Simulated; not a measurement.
The system is YNiC2.

```
Y Ni C
1.0
     3.61052    0.00000    0.00000
     0.00000    2.24280    2.99123
     0.00000   -2.24280    2.99123
Y Ni C
1 1 2
Direct
  0.00000 0.00314 0.00314
  0.50000 0.61343 0.61343
  0.50000 0.15059 0.45584
  0.50000 0.45584 0.15059
```

The cell is a database's computed one.

A run of the program on this cell left the log below. Logs are shortened: lines on timing, memory, paths and dates and some standing lists are left out, and cuts for length are marked.

```text
Warning: RAYON_NUM_THREADS=2 ignored (pool sized by the plan → 2); use --threads N
scf.n_extra_bands = 10 over 19 filled bands (N_el = 37.0): the run solves 29 bands
Engine: dft, x86_64-unknown-linux-gnu
Pseudopotentials: kind: paw
Pseudopotential: Y, paw, valence charge 11, recommended cutoff 420 eV (normal), Y.paw
Pseudopotential: Ni, paw, valence charge 18, recommended cutoff 420 eV (normal), Ni.paw
Pseudopotential: C, paw, valence charge 4, recommended cutoff 420 eV (normal), C.paw
Functional definition: revPBE
  parameter kappa = 1.245
  parameter beta = 0.06672455060314922
  exchange = pbe_x(kappa = kappa, mu = beta*pi^2/3)
  correlation = pbe_c(beta = beta)
Crystal: 4 atoms, lattice volume = 48.444 Å³
Basis set: ecut = 420 eV, 955 PW (Γ), exchange–correlation on 50×50×50 points (8 copies of the dense FFT grid, shifted against one another)
Bands: 29, of which v1, the nominal top of the filled ones, is band 19 counted from 1 (18 counted from 0)
Symmetry: 4 space group operations
Space group: Amm2 (ITA 38), of the structure as read, at distance tolerance 3.6e-5 Å
Magnetic group: BNS 38.187 (UNI 285), of the structure as read, at distance tolerance 3.6e-5 Å
k-points: 84 of 448 (time reversal used)
Non-local potential: Y, projectors of the file, l = 0: 3, l = 1: 2, l = 2: 2, l = 3: 1
Non-local potential: Ni, projectors of the file, l = 0: 3, l = 1: 2, l = 2: 3, l = 3: 1
Non-local potential: C, projectors of the file, l = 0: 2, l = 1: 2, l = 2: 1
PAW form: soft (Blöchl's): semilocal exchange-correlation on the pseudo side does not see the compensation charge
PAW frozen core: Y, regenerated for the run's functional, and the local potential with it (the file was generated under x = pbe(κ = 0.804, μ = 0.2195149727645171), c = pbe(β = 0.06672455060314922))
[... 29 lines left out ...]
NSCF: frozen V_eff on 170 k-points
SCF converged after 14 iterations
Magnetization: 0.0000 μB (18.5000 up, 18.5000 down)
Absolute magnetization: 0.0000 μB (∫|ρ↑−ρ↓|, with the PAW one-centre terms)
Spin contamination: 0.0000 ħ² per cell (⟨S²⟩ above its minimum at these occupations)
Per-site moments (μB) at R_I (Å): [(-3.936508433711492e-9, 1.0875028484434182), (3.2466810332977773e-7, 0.7952816982333033), (-5.729370956727057e-9, 0.564804814118613), (-5.729370776326946e-9, 0.564804814118613)]
Free energy (F): -10201.844663 eV
Harris-Foulkes:  -10201.844663 eV  (|F-HF|=1.56e-8)
Internal energy: -10201.836485 eV  (E = F + TS)
E sigma→0 (E₀):  -10201.840574 eV
Entropy (-TS):   -0.008178 eV (-2.045 meV/atom)
Fermi energy:    14.109699 eV
--- Per-component energies (eV) ---
  E_band       = -403.565779
  E_kinetic    = 768.142270
  E_local      = -5242.292446  (includes V_loc(G=0)·N_el)
  E_nonlocal   = 734.039421
  E_hartree    = 2176.334695
  E_xc         = -357.377669
  E_vxc        = -431.220512  (∫ρ·V_xc dr)
  E_paw        = -4660.201329  (= ΣΔE_a)
  E_vpaw       = -584.915402  (= ΣTr[D̂ρ^β])
  E_aug_tail   = 0.000549  (compensation charges beyond the density's cutoff)
  E_ewald      = -3620.375441
  E_core_change = -0.106535  (= ΣΔE_core)
  E_smearing   = -0.008178  (= −TS)
  E_closure    = 0.000000  (closes the sum)
  Σ components = -10201.844663   (vs F -10201.844663, Δ=0.00e0)
--- Forces (eV/Å), atoms counted from 1 ---
  atom   1  Y      0.00000000     0.00000000    -0.00208159
  atom   2  Ni     0.00000000     0.00000000     0.05361154
  atom   3  C      0.00000000    -0.15335601    -0.02575662
  atom   4  C      0.00000000     0.15335601    -0.02575662
  max |Σ_I F_I| component: 1.67e-5 eV/Å
--- Stress (GPa, compression-positive) ---
        2.592207       0.000000       0.000000
        0.000000       6.751801       0.000000
        0.000000       0.000000       5.357955
  P = ⅓ Tr σ = 4.9007 GPa (49.007 kbar)
--- Band table (eV; the first three rows and the last of 168) ---
  k-point 0 ↑: bands = ["-90.0284", "-50.5531", "-50.4995", "-50.0602", "-28.5288", "-8.5540", "-8.4843", "-8.4481", "-1.8834", "5.6370", "7.2906", "8.7583", "10.0115", "10.5871", "11.4201", "11.7453", "12.0523", "12.8784", "14.5373", "14.5591", "15.9521", "17.6329", "17.7674", "17.7690", "18.7976", "19.8930", "21.9450", "24.5994", "25.7723"]
  k-point 1 ↑: bands = ["-90.0284", "-50.5531", "-50.4996", "-50.0602", "-28.5264", "-8.5491", "-8.5197", "-8.4603", "-1.7932", "5.4395", "7.3906", "8.9352", "9.8669", "10.6740", "11.4595", "11.6929", "11.7497", "12.7104", "14.4432", "15.0653", "15.9213", "17.5856", "17.6392", "17.9957", "19.0851", "19.7890", "22.4096", "24.6965", "25.3790"]
  k-point 2 ↑: bands = ["-90.0284", "-50.5532", "-50.4997", "-50.0602", "-28.5206", "-8.6295", "-8.5372", "-8.4624", "-1.5701", "5.0240", "7.6488", "9.2436", "9.5502", "10.8520", "11.0144", "11.5255", "11.7941", "12.5183", "14.3950", "15.7663", "15.7886", "17.5497", "17.8118", "18.2663", "19.5015", "19.7819", "22.9679", "24.8626", "25.0280"]
  k-point 83 ↓: bands = ["-90.0283", "-50.5534", "-50.5002", "-50.0610", "-28.4770", "-8.8397", "-8.6836", "-8.5822", "-1.1499", "5.7652", "6.6686", "8.4042", "8.7949", "10.3663", "10.9434", "11.8492", "12.0987", "12.6179", "13.5630", "15.9472", "18.2118", "19.2292", "19.2379", "19.5237", "20.0207", "21.2161", "22.2255", "23.0498", "25.1299"]
```

Q: Write the input and the command behind it.

A: Band structure with revPBE, collinear spin, ferromagnetic start. The files as run (others can give the same):

input.yaml
```yaml
crystal:
  lattice:
    - [3.61051776, 0.0, 0.0]
    - [0.0, 2.24279581, 2.99123466]
    - [0.0, -2.24279581, 2.99123466]
  atoms:
    - { symbol: "Y", position: [0.0, 0.00313647, 0.00313647] }
    - { symbol: Ni, position: [0.5, 0.61343209, 0.61343209], spin: 1.0 }
    - { symbol: C, position: [0.5, 0.15059106, 0.45584038] }
    - { symbol: C, position: [0.5, 0.45584038, 0.15059106] }
hamiltonian:
  xc: revpbe
  pseudopotentials: { kind: paw }
magnetization:
  spin_polarized: true
kpoints:
  mp_grid: { grid: [7, 8, 8] }
  band_path:
    path:
      - [[0.0, 0.0, 0.0], [0.0, 0.3905460071, -0.3905460071], [0.0, 0.0, -0.5], [-0.5, 0.0, -0.5], [-0.5, 0.3905460071, -0.3905460071], [-0.5, 0.0, 0.0], [0.0, 0.0, 0.0], [0.0, -0.5, -0.5], [0.0, -0.3905460071, -0.6094539929], [-0.5, -0.3905460071, -0.6094539929], [-0.5, -0.5, -0.5], [0.0, -0.5, -0.5]]
      - [[-0.5, 0.0, 0.0], [-0.5, -0.5, -0.5]]
    npoints: 14
scf:
  occupations: { method: fermi_dirac, width: 0.05 }
  n_extra_bands: 10
output:
  forces: true
  stress: true
  eigenvalues: true
  fatbands: true
```

Potentials or basis: built-in PAW.
Launch:
```console
$ dft run input.yaml --threads 2 --pin off --max-ram 5632MiB --backend cpu --events-out ev --progress --plain --runs-dir out
```

Caveat: the PAW data sets come from PBE, with cores solved anew for the run's functional, which leaves a small shift of forces and pressure; the starting moments weren't kept.

Time and hardware: the revPBE band structure behind this (4 atoms in its input) took 25 s of wall time on 2 threads of Intel Xeon 6975P-C (Granite Rapids), with a peak memory of 0.57 GiB. The host was shared, so the time is rough. The program was a development build.
